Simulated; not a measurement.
MnAu (Pm-3m); cone of 30 degrees at 1 of the way from Γ to M.

```
CELL_PARAMETERS angstrom
3.20776 0.00000 0.00000
0.00000 3.20776 0.00000
0.00000 0.00000 3.20776
ATOMIC_POSITIONS crystal
Mn 0.50000 0.50000 0.50000
Au 0.00000 0.00000 0.00000
```

The geometry is a structure from the Materials Project, held fixed and not relaxed.

Functional, mesh and filling: PBE, 8×8×8 k mesh, Fermi–Dirac smearing of 0.03 eV, spiral q = (0.5000, 0.5000, 0.0000). PAW means the program on its default frozen-core files. Site moments are integrated in spheres about the atoms. Start moments (μB): Mn1 3.9.

Iteration by iteration:

```
iteration  Harris–Foulkes energy less the last (meV)  density residual (eV)  ∫|m| (μB)
        1                                 -19917.697                2.8e+02     0.6357
        2                                 -67967.428                3.0e+02     0.6763
        3                                  -5917.744                4.3e+01     2.4592
        4                                   -230.910                4.8e+00     3.6275
        5                                    122.301                1.5e+00     3.7778
        6                                  -1367.573                9.7e+00     3.6981
        7                                   -577.956                3.8e+00     3.9578
        8                                   -324.509                2.3e+00     4.0242
        9                                    -26.399                3.1e-01     4.1271
       10                                    -19.323                1.5e-01     4.1634
       11                                     -2.864                1.8e-02     4.2005
       12                                     -0.745                5.6e-03     4.2130
       13                                     -0.031                2.5e-04     4.2153
       14                                      0.013                1.0e-06     4.2118
       15                                     -0.001                4.5e-07     4.2127
       16                                      0.001                1.5e-07     4.2128
       17                                      0.000                2.6e-09     4.2128
       18                                      0.000                8.6e-10     4.2128
```

Site moments (μB): Mn1 3.89, Au2 0.07. Cell moment 3.92 μB in the turning frame.

The runs typed with the search for lower states off end where their start leads. Spin–orbit coupling is left out although heavy atoms are present. The magnetic state is the one that this cell and start allow. It needn't be the compound's measured order, which may need a larger cell or be absent.

Run time: the run behind this (2 atoms in its input) needed 3.9 min on 2 threads of Arm Neoverse V1, with a peak memory of 1.3 GiB. Launch command: `dft run input.yaml --threads 2 --pin off --max-ram 4096MiB --backend cpu --events-out ev --progress --plain --runs-dir out`. The host was shared, so the time is rough. The program was a development build.
